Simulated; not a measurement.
**NbIr: one input, then a changed one**

The cell is the one relaxed in the Materials Project (mp-1359); entries there can be hypothetical. The listed cell was then made from it by scaling, straining or moving an atom.

First run: DFT, PBE, all-electron LAPW, scalar-relativistic.

Command: `dft run input.yaml --threads 1 --pin off --max-ram 2048MiB --backend cpu --events-out ev --progress --plain --runs-dir out` The run took 73 s on 1 thread of Intel(R) Xeon(R) 6975P-C (Granite Rapids), on a shared host, peak memory 0.59 GiB.

```yaml
crystal:
  lattice:
    - [2.8491510539, 0.0, 0.0]
    - [0.0, 2.8491510539, 0.0]
    - [0.0, 0.0, 3.8350157136]
  atoms:
    - { symbol: Nb, position: [0.5, 0.5, 0.5] }
    - { symbol: Ir, position: [0.0, 0.0, 0.0] }
kpoints:
  mp_grid: { grid: [11, 11, 9] }
scf:
  occupations: { method: fermi_dirac, width: 0.05 }
hamiltonian:
  xc: pbe
  pseudopotentials: { kind: all_electron, lapw: { basis_error: 0.001 } }
output:
  forces: true
  stress: true
relax:
  f_tol: 0.005
  max_steps: 80
  cell: {}
```

Result: converged; relaxed volume 16.058 Å³/atom; 37 SCF iterations in all.

Spin–orbit coupling is left out, though it moves levels of the heavy atoms by tenths of an eV or more.

The input is then changed:

```diff
@@ -12,5 +12,5 @@
   occupations: { method: fermi_dirac, width: 0.05 }
 hamiltonian:
-  xc: pbe
+  xc: revpbe
   pseudopotentials: { kind: all_electron, lapw: { basis_error: 0.001 } }
 output:
```

**Question.** What does the second run give?

**Answer.** It converged; relaxed volume 16.214 Å³/atom; 39 SCF iterations in all.

The results part of its log:

```
basis re-selected at this cell: Δ(F+E_penalty+E_count) = -1.179e-6 eV, ΔP = -0.000 GPa vs the last step (what re-selecting the basis moved, after the strain that the cell walked since its last selection, with what the two solves' SCF thresholds leave and, on support functions, any second-order correction that the steps lacked; it is no measure of the basis error at this ecutwfc). This SCF's stress stands 8.79e-3 GPa from its target on what of the cell is left free (relax.cell.stress_tol is 5.00e-2 GPa) and its largest allowed force component is 3.94e-31 eV/Å (relax.f_tol is 5.00e-3 eV/Å): within both
SCF converged after 2 iterations
Free energy (F): -588987.262228 eV
Harris-Foulkes:  -588987.262228 eV  (|F-HF|=1.07e-8)
Internal energy: -588987.249904 eV  (E = F + TS)
E sigma→0 (E₀):  -588987.256066 eV
Entropy (-TS):   -0.012324 eV (-6.162 meV/atom)
Fermi energy:    24.935679 eV
--- Per-component energies (eV) ---
  E_band       = -6691.492101
  E_kinetic    = 656390.608359
  E_xc         = -12729.794516
  E_electrostatic = -1232648.063747  (all electrons and nuclei)
  E_smearing   = -0.012324  (= −TS)
  E_closure    = 0.000000  (closes the sum)
  E_atoms      = -588967.681030  (free atoms, spherical and without spin; not in F)
  Σ components = -588987.262228   (vs F -588987.262228, Δ=0.00e0)
  Basis errors (estimates in eV, not in F): energy 2.1e-4 per atom: plane waves 1.7e-4 (8.9e-5 summed), levels above the bands 1.4e-90, relativity 8.3e-8, radial functions 4.6e-5, core shells 8.9e-7; eigenvalues (radial functions only) 2.1e-6; not estimated: angular momenta, meshes, grids; target (lapw.basis_error) 1.0e-3; muffin-tin radii Nb 1.334 Å, Ir 1.401 Å
--- Forces (eV/Å), atoms counted from 1 ---
  atom   1  Nb    -0.00000000     0.00000000     0.00000000
  atom   2  Ir     0.00000000     0.00000000     0.00000000
  max |Σ_I F_I| component: 7.89e-31 eV/Å
--- Stress (GPa, compression-positive) ---
       -0.005066      -0.000000      -0.000000
       -0.000000      -0.005066       0.000000
       -0.000000       0.000000       0.008794
  P = ⅓ Tr σ = -0.0004 GPa (-0.004 kbar)
--- Relaxed structure (5 steps of the walk, 4 accepted, 1 SCFs on fresh bases) ---
  F+E_penalty+E_count = -588987.26222754 eV   max|allowed force component| = 3.944e-31 eV/Å   (the final SCF, on the basis selected at the relaxed cell)
  cell:  # Å, volume = 32.4277 Å³
    - [2.886398407572365, -3.7066552572800976e-34, -1.744309255183611e-34]
    - [-3.7066552572800976e-34, 2.886398407572365, -4.3607708909177613e-35]
    - [-2.347873769020217e-34, -5.869686995776271e-35, 3.8922788493560145]
  atoms:
    - { symbol: Nb, position: [0.5000000000000001, 0.5000000000000001, 0.5] }
    - { symbol: Ir, position: [-7.673933221394567e-37, -3.300616439309491e-38, -8.275936747703282e-38] }
```
